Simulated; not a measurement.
HfN: the effect of functional

Crystal: HfN.

```
Hf N
1.0
     0.00000    2.42164    2.42164
     2.42164    0.00000    2.42164
     2.42164    2.42164    0.00000
Hf N
1 1
Direct
  0.00000 0.00000 0.00000
  0.25000 0.25000 0.25000
```

The cell comes from a database or a generator and needn't be the stable form of this composition.

The cell isn't the ideal one: volume scaled by 0.96.

Alike in all runs:

| Item | Value |
| --- | --- |
| Program | unnamed code |
| Task | single point |
| Potentials or basis | all-electron LAPW, scalar-relativistic |
| Cutoff | 404 eV (chosen from the basis error) |
| Basis error allowed | 0.001 eV/atom |
| k mesh | 9 × 9 × 9 |
| Occupations | fermi-dirac, width 0.05 eV |
| Spin | no spin polarisation |

```csv
functional,pressure (GPa)
LDA,?
PBEsol,3.0
r2SCAN,6.3
```

Q: What does the run with functional LDA give?

A: Pressure -1.8 GPa.

Runs at the PBE level aren't shown here.

Wall-clock times with 2 atoms in the input: LDA single point, 24 s; PBEsol single point, 26 s; r2SCAN single point, 35 s. They ran on one thread of Arm Neoverse V1. The times give a sense of scale, and aren't a controlled comparison. The hosts were shared, so the times are rough. The program was a development build.
